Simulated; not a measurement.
# Hg: equation of state

The task here is to estimate one member of a computed series from the others.

Method: DFT r²SCAN, scalar-relativistic.

2 further runs of the same task are left out: 1 that didn't finish, 1 set aside as unsound or not needed.

### Starting point

It takes space group I4/mmm (No. 139, tetragonal). The conventional cell has a = 4.139 Å, b = 4.139 Å, c = 3.605 Å, α = 90.00°, β = 90.00°, γ = 90.00°. Hg (site symmetry 4/mmm) is surrounded by 10 Hg at 3.44 to 3.60 Å.

As a file:

```xyz
1
Lattice="-2.0697 2.0697 1.8023 2.0697 -2.0697 1.8023 2.0697 2.0697 -1.8023" Properties=species:S:1:pos:R:3 pbc="T T T"
Hg    0.0000    0.0000    0.0000
```

Structure from a Materials Project entry, not relaxed further.

Set-up of the first run:

Input file input.yaml:

```yaml
crystal:
  lattice:
    - [-2.0346086456, 2.0346086456, 1.7717053519]
    - [2.0346086456, -2.0346086456, 1.7717053519]
    - [2.0346086456, 2.0346086456, -1.7717053519]
  atoms:
    - { symbol: Hg, position: [0.0, 0.0, 0.0] }
kpoints:
  mp_grid: { grid: [13, 13, 13] }
scf:
  occupations: { method: fermi_dirac, width: 0.08 }
hamiltonian:
  xc: r2scan
  pseudopotentials: { kind: all_electron, lapw: { basis_error: 0.0005 } }
output:
  forces: true
  stress: true
  eigenvalues: true
```

Started as:

```console
dft run input.yaml --threads 1 --pin off --max-ram 2048MiB --backend cpu --events-out ev --progress --plain --runs-dir out
```

Among the steps run: Volume × 0.95, LAPW; Volume × 0.95, PAW; Volume × 0.95, crystal datasets; Volume × 0.975, LAPW; Volume × 0.975, PAW; Volume × 1.025, LAPW; Volume × 1.025, PAW; Volume × 1.05, LAPW; Volume × 1.05, PAW; Volume × 1.05, crystal datasets.

One table of the session follows, with a row left open; its other results are not shown here.

It belongs to the step «The equation of state». 

| method | volume (Å³/atom) | pressure (GPa) |
| --- | --- | --- |
| LAPW | 29.337 | -1.09 |
| LAPW | 30.109 | -1.27 |
| LAPW | 30.881 | -1.43 |
| LAPW | 31.653 | -1.58 |
| LAPW | 32.425 | -1.67 |
| PAW | 29.337 | -1.11 |
| PAW | 30.109 | -1.29 |
| PAW | 30.881 | -1.44 |
| PAW | 31.653 | ? |
| PAW | 32.425 | -1.68 |
| crystal datasets | 29.337 | -1.09 |
| crystal datasets | 30.881 | -1.43 |
| crystal datasets | 32.425 | -1.67 |

Q: Estimate the row for PAW, 31.653 from the others.

As computed: pressure (GPa): -1.59. In the column «pressure (GPa)» it lies between crystal datasets, 32.425 (-1.67) and LAPW, 31.653 (-1.58).

To keep in mind: Warnings in the runs' records: gradients without spin orbit, crystal datasets made.

Timing: 13 timed runs behind this took 9.1 to 24 s of wall time each (median 19 s), on one thread of Arm Neoverse V2. The hosts were shared, and the program was a development build.
